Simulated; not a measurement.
## How much do the gradients of WO3 depend on the method?

Cell: a computed structure from the Materials Project (it need not be an observed phase), taken as it stands.

```cif
data_WO3
_symmetry_space_group_name_H-M 'P-42_1m'
_symmetry_Int_Tables_number 113
_cell_length_a 7.7186
_cell_length_b 7.7186
_cell_length_c 3.8826
_cell_angle_alpha 90.000
_cell_angle_beta 90.000
_cell_angle_gamma 90.000
loop_
_atom_site_label
_atom_site_type_symbol
_atom_site_symmetry_multiplicity
_atom_site_Wyckoff_symbol
_atom_site_fract_x
_atom_site_fract_y
_atom_site_fract_z
W W 4 e 0.7397 0.2397 0.0305
O5 O 4 e 0.7475 0.2475 0.5069
O9 O 8 f 0.5030 0.7504 0.0008
```

One atom of each set is listed.

First run. Computed with an electronic-structure code: DFT, PBE, plane waves and PAW, scalar-relativistic, 420 eV cutoff, Γ-centred 3×3×6 k-points, Fermi–Dirac smearing 0.02 eV.

```json
{"site": "W", "V_zz (10²¹ V/m²)": "3.88", "η": "0.24"}
{"site": "O5", "V_zz (10²¹ V/m²)": "3.68", "η": "0.04"}
{"site": "O9", "V_zz (10²¹ V/m²)": "4.22", "η": "0.06"}
```

Second run. The same atoms and settings, except that the functional is r2SCAN and the cutoff is 500 eV.

Question: Given the first result, estimate the second.

Answer: 

| site | V_zz | η | change of V_zz |
| --- | --- | --- | --- |
| W | 3.90 | 0.25 | +0.02 |
| O5 | 3.95 | 0.04 | +0.27 |
| O9 | 4.54 | 0.06 | +0.32 |

The largest change of V_zz is on O9, from 4.22 to 4.54. In per cent, |V_zz| changes by +1 on W, +7 to +8 on O (all sites that start above 0.5).

Without spin–orbit coupling the gradients at and beside W can be off by some per cent, at some sites by more.
For the first run: At this cell the PBE pressure is -6 GPa, so with PBE the cell would shrink if it were relaxed. The entry's cell may itself be off. The largest force is 1.1 eV/Å, so the atoms aren't at the calculated equilibrium and relaxing them would move these values.
For the second run: At this cell the r2SCAN pressure is -12 GPa, so with r2SCAN the cell would shrink if it were relaxed. The entry's cell may itself be off. The largest force is 1.4 eV/Å, so the atoms aren't at the calculated equilibrium and relaxing them would move these values.

Timing: of two timed runs behind this (inputs of 16 atoms), the shorter needed 36 s of wall time and the longer 65 s, on one thread of Arm Neoverse V1. Launch command: `dft run input.yaml --threads 1 --pin off --max-ram 2560MiB --backend cpu --events-out ev --progress --plain --runs-dir out`. The hosts were shared with other jobs. The program was a development build.
